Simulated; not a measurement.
## CsPbF3 (Pm-3m) under several functionals

Plane-wave DFT with scalar-relativistic PAW potentials. The same structure was relaxed (cell and atoms, symmetry kept) in separate runs at each level. No spin polarisation.

How do the levels LDA, PBE, PBEsol compare?

```tsv
level	cutoff (eV)	k mesh	V (Å³/atom)	a (Å)	gap (eV)	B0 (GPa)
LDA	420	6×6×6	21.153	4.729	2.33	–
PBEsol	420	6×6×6	22.315	4.814	2.62	–
PBE	420	6×6×6	23.608	4.905	2.96	39
```

The usual order of volumes, LDA < PBEsol < PBE, holds here (21.153, 22.315, 23.608 Å³/atom). As a rule LDA overbinds; PBEsol, built on the gradient expansion of slowly varying densities, lies between LDA and PBE; PBE's stronger gradient term for exchange weakens bonds. Each gap belongs to its own cell, so it mixes the functional's effect with that of the volume; gaps are the least found on the k mesh or on a band path.

Spin-orbit coupling is left out, which matters for the bands of heavy elements.

Symmetry holds off the tilts and polar distortions that many cubic perovskites undergo.

Timing: 10 of the runs behind this (inputs of 5 atoms) took 3.2 to 42 s of wall time each (median 4.1 s), on 1 to 4 threads of various Arm Neoverse and Intel Xeon processors. The hosts were shared with other jobs. The program was a development build.
